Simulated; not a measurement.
A run of the program is set up as follows.

input

```
crystal:
  lattice:
    - [1.445, 0.834271139, 5.4666666667]
    - [-1.445, 0.834271139, 5.4666666667]
    - [0.0, -1.668542278, 5.4666666667]
  atoms:
    - { symbol: W, position: [0.0, 0.0, 0.0] }
    - { symbol: "N", position: [0.823, 0.823, 0.823] }
    - { symbol: "N", position: [0.177, 0.177, 0.177] }
hamiltonian:
  xc: b3lyp
  pseudopotentials: { kind: paw }
kpoints:
  mp_grid: { grid: [6, 6, 6] }
scf:
  occupations: { method: fermi_dirac, width: 0.05 }
output:
  forces: true
  stress: true
  eigenvalues: true
  write_density: true
  write_potential: true
  elf: true
  volumetric_format: npy
```

(1) Predict the band gap on the k mesh.

(2) What does it give for the largest force?

(3) Predict the pressure.

## Answers

(1) none (metal or under the smearing width).

(2) 1.103 eV/Å.

(3) -18.3 GPa.

Caveat: the k mesh is coarse (spacing up to 0.42 Å⁻¹), so the values aren't converged, least of all with exact exchange; so large a pressure means that the cell lies far from this level's equilibrium, or that cutoff or potentials fall short; the pressure holds a Pulay correction of +0.4 GPa for the finite cutoff; the PAW data sets come from PBE, with cores solved anew for the run's functional, which leaves a small shift of forces and pressure; forces of over 1 eV/Å show positions far from the minimum, so gaps and moduli don't describe the material at rest; the thresholds are loose for stress.

The B3LYP single point behind this (3 atoms in its input) took 39 s of wall time on one NVIDIA H100 GPU, with 2 threads of AMD EPYC 7R13 (Zen 3). The host was shared, so the time is rough. The program was a development build.
